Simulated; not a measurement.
MoIr:

```
CELL_PARAMETERS angstrom
2.79205 0.00000 0.00000
-1.39603 2.41799 0.00000
0.00000 0.00000 4.46992
ATOMIC_POSITIONS crystal
Ir 0.33333 0.66667 0.50000
Mo 0.00000 0.00000 0.00000
```

The cell comes from a database or a generator and needn't be the stable form of this composition.

| Item | Value |
| --- | --- |
| Program | unnamed code |
| Task | relaxation of cell and atoms |
| Functional | PBEsol0 |
| Potentials or basis | built-in PAW |
| Cutoff | 420 eV (not typed: the program's choice for these potentials) |
| k mesh | 6 × 6 × 3 |
| Occupations | fermi-dirac, width 0.05 eV |
| Spin | no spin polarisation |

At the start: volume 15.09 Å³/atom.

Question: How do energy, volume and symmetry change on relaxing?

Answer: It ends after 5 steps and the volume is 14.33 Å³/atom (-5.1 %); space group P-6m2 (No. 187, to 0.05 Å).

The path:
```tsv
step	energy change (eV)	largest force (eV/Å)	volume (Å³)
1	0.0000	0.0000	30.18
2	-0.0901	0.0000	28.82
3	-0.0914	0.0000	28.63
4	-0.0915	0.0000	28.65
5	-0.0910	0.0000	28.65
```

Final structure:
```cif
data_structure
_symmetry_space_group_name_H-M 'P 1'
_symmetry_Int_Tables_number 1
_cell_length_a 2.7546
_cell_length_b 2.7546
_cell_length_c 4.3601
_cell_angle_alpha 90.000
_cell_angle_beta 90.000
_cell_angle_gamma 120.000
_cell_volume 28.65
loop_
_atom_site_label
_atom_site_type_symbol
_atom_site_fract_x
_atom_site_fract_y
_atom_site_fract_z
_atom_site_occupancy
Ir1 Ir 0.33333 0.66667 0.50000 1
Mo1 Mo 0.00000 0.00000 0.00000 1
```

Caveat: the k mesh is coarse (spacing up to 0.47 Å⁻¹), so the values aren't converged, least of all with exact exchange; the plane-wave basis is chosen anew once the cell has moved, so the energies of steps on either side of that aren't comparable; the PAW data sets come from PBE, with cores solved anew for the run's functional, which leaves a small shift of forces and pressure.

Cost: the PBEsol0 cell relaxation behind this (2 atoms in its input) took 63 s of wall time on 2 threads of Arm Neoverse V1, with a peak memory of 0.79 GiB. Command: `dft run input.yaml --threads 2 --pin off --max-ram 5632MiB --backend cpu --events-out ev --progress --plain --runs-dir out`. The host was shared with other jobs. The program was a development build.
